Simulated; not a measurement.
## GeCl₄ — ³⁷Cl NMR of the central transition

Cell: a refined structure from the COD, atoms as given.

```yaml
crystal:
  lattice:
    - [9.69000, 0.00000, 0.00000]
    - [0.00000, 6.45100, 0.00000]
    - [-2.21114, 0.00000, 9.52061]
  atoms:
    - { symbol: Ge, position: [0.25164, 0.57350, 0.63977] }
    - { symbol: Ge, position: [0.74836, 0.07350, 0.86023] }
    - { symbol: Ge, position: [0.74836, 0.42650, 0.36023] }
    - { symbol: Ge, position: [0.25164, 0.92650, 0.13977] }
    - { symbol: Cl, position: [0.30205, 0.42188, 0.46770] }
    - { symbol: Cl, position: [0.69795, 0.92188, 0.03230] }
    - { symbol: Cl, position: [0.69795, 0.57812, 0.53230] }
    - { symbol: Cl, position: [0.30205, 0.07812, 0.96770] }
    - { symbol: Cl, position: [0.42835, 0.56946, 0.80965] }
    - { symbol: Cl, position: [0.57165, 0.06946, 0.69035] }
    - { symbol: Cl, position: [0.57165, 0.43054, 0.19035] }
    - { symbol: Cl, position: [0.42835, 0.93054, 0.30965] }
    - { symbol: Cl, position: [0.08347, 0.41974, 0.69787] }
    - { symbol: Cl, position: [0.91653, 0.91974, 0.80213] }
    - { symbol: Cl, position: [0.91653, 0.58026, 0.30213] }
    - { symbol: Cl, position: [0.08347, 0.08026, 0.19787] }
    - { symbol: Cl, position: [0.19210, 0.87990, 0.58530] }
    - { symbol: Cl, position: [0.80790, 0.37990, 0.91470] }
    - { symbol: Cl, position: [0.80790, 0.12010, 0.41470] }
    - { symbol: Cl, position: [0.19210, 0.62010, 0.08530] }
```

Atoms are numbered from 1 in the order listed; like atoms form one site, named after its first atom.

Level of theory: DFT, r2SCAN, plane waves and PAW, scalar-relativistic, 500 eV cutoff, Γ-centred 3×5×3 k-points, Fermi–Dirac smearing 0.01 eV.

³⁷Cl has I = 3/2 and Q = -63.93 mb (Pyykkö 2018); at 28.2 T its Larmor frequency is ν₀ = 98.0 MHz. Only the quadrupole interaction is simulated: positions count from each site's isotropic chemical shift, and shift anisotropy, dipolar and J coupling are left out.

(1) Give C_Q, η, the quadrupolar product P_Q = |C_Q|(1 + η²/3)^½, the second-order isotropic shift and the breadth of the pattern (static powder) for each Cl site.

Answers

(1) 

```json
{"site": "Cl5", "first shell": "1 Ge at 2.10 Å", "C_Q (MHz)": "-39.9", "η": "0.02", "P_Q (MHz)": "39.9", "δ_QIS (ppm)": "-4141", "breadth (kHz)": "2149"}
{"site": "Cl9", "first shell": "1 Ge at 2.10 Å", "C_Q (MHz)": "-39.8", "η": "0.01", "P_Q (MHz)": "39.8", "δ_QIS (ppm)": "-4125", "breadth (kHz)": "2129"}
{"site": "Cl13", "first shell": "1 Ge at 2.09 Å", "C_Q (MHz)": "-39.3", "η": "0.00", "P_Q (MHz)": "39.3", "δ_QIS (ppm)": "-4010", "breadth (kHz)": "2056"}
{"site": "Cl17", "first shell": "1 Ge at 2.09 Å", "C_Q (MHz)": "-39.7", "η": "0.00", "P_Q (MHz)": "39.7", "δ_QIS (ppm)": "-4096", "breadth (kHz)": "2098"}
```

δ_QIS = −(ν_Q²/30ν₀²)[I(I+1) − 3/4](1 + η²/3) × 10⁶ ppm with ν_Q = 3|C_Q|/[2I(2I−1)]; it falls as 1/B₀² in ppm, and the breadth as 1/B₀ in kHz.

At Cl5, Cl9, Cl13 and Cl17 V_zz points along its bond to Ge (within 1°) in each case.

With ν_Q/ν₀ up to 0.20, terms beyond second order are no longer negligible.

The largest force is 0.5 eV/Å, so the atoms aren't at the calculated equilibrium and relaxing them would move these values.

The run took 85 s of wall time (5.5 min of CPU time) and 3.1 GiB at its peak, on 4 threads of Arm Neoverse N1 (aarch64; 36 cores open to the job, memory cap 8.0 GiB, no GPU), a shared host with a load of 0.9 a core.
